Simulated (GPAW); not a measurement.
TaS2, 6 atoms in the cell. Symmetry: P6_3/mmc, No. 194, hexagonal system. Conventional cell: a = 3.339 Å, b = 3.339 Å, c = 12.551 Å, α = 90.00°, β = 90.00°, γ = 120.00°. Ta (site symmetry -6m2) is surrounded by 6 S at 2.47 Å. Around S (site symmetry 3m) lie 3 Ta at 2.47 Å. The cell is a database's computed one.

```yaml
Program: GPAW 26.7.0
Task: band structure
Functional: OLYP
Potentials_or_basis: PAW data sets generated in the run's folder for this functional
Cutoff: 600 eV
Basis: pw
k_mesh: 6 × 6 × 2
Occupations: fermi-dirac, width 0.05 eV
Spin: spin-orbit coupling, no magnetisation
Eigensolver: davidson
Maxiter: 150
Band_path: GMKGALHA,LM,KH
Band_points: 100
spin_axis_theta_degrees: 90
spin_axis_phi_degrees: 45
Soc_after_scf: second variation
```

Potentials or basis: PAW data sets generated in the run's folder for this functional, pw.

Command:

```bash
$ gpaw-setup -f GGA_X_OPTX+GGA_C_LYP S Ta
$ OMP_NUM_THREADS=1 python run.py
```

Hardware: 1 thread of Arm Neoverse V1, on a shared host.

How long does it take, and how much memory?

Wall time 4.7 min on 1 thread of Arm Neoverse V1, on a shared host, peak memory 0.93 GiB. Counts: scf iterations 18, plane waves 4095, bands 45, k points 14.
